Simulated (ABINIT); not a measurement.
**CuI (Marshite): equation of state with revPBE**

Crystal: CuI (Marshite).

```xyz
2
Lattice="0.0000 3.0315 3.0315 3.0315 0.0000 3.0315 3.0315 3.0315 0.0000" Properties=species:S:1:pos:R:3 pbc="T T T"
I     0.0000    0.0000    0.0000
Cu    4.5473    4.5473    4.5473
```

```json
{"Program": "ABINIT 10.8.3 (patched build)", "Task": "equation of state", "Functional": "revPBE", "Potentials or basis": "JTH PAW PBE v2.0", "Cutoff": "707 eV", "k mesh": "8 × 8 × 8", "Occupations": "fermi-dirac, width 0.05 eV", "Spin": "no spin polarisation"}
```

```
Equilibrium volume : 29.47 Å³/atom (rough: see the caveat)
Bulk modulus       : 33 GPa (rough)
```

Energy against volume, from the lowest point:
```tsv
volume (Å³/atom)	energy (meV/atom)
26.188	48.67
26.745	32.09
27.302	19.52
27.859	10.29
28.417	4.24
28.974	0.89
29.531	0.00
```

Run time: 5.2 min on 1 thread of Arm Neoverse V1, on a shared host, peak memory 0.19 GiB.

Caveat: pressures at fixed basis lie under the slope of the energies; the minimum lies near or beyond the end of the volumes run; the PAW data sets were made with another functional, which shifts forces and pressure a little; the run has no spin polarisation. The run has no spin-orbit coupling, so splittings on I are missing.
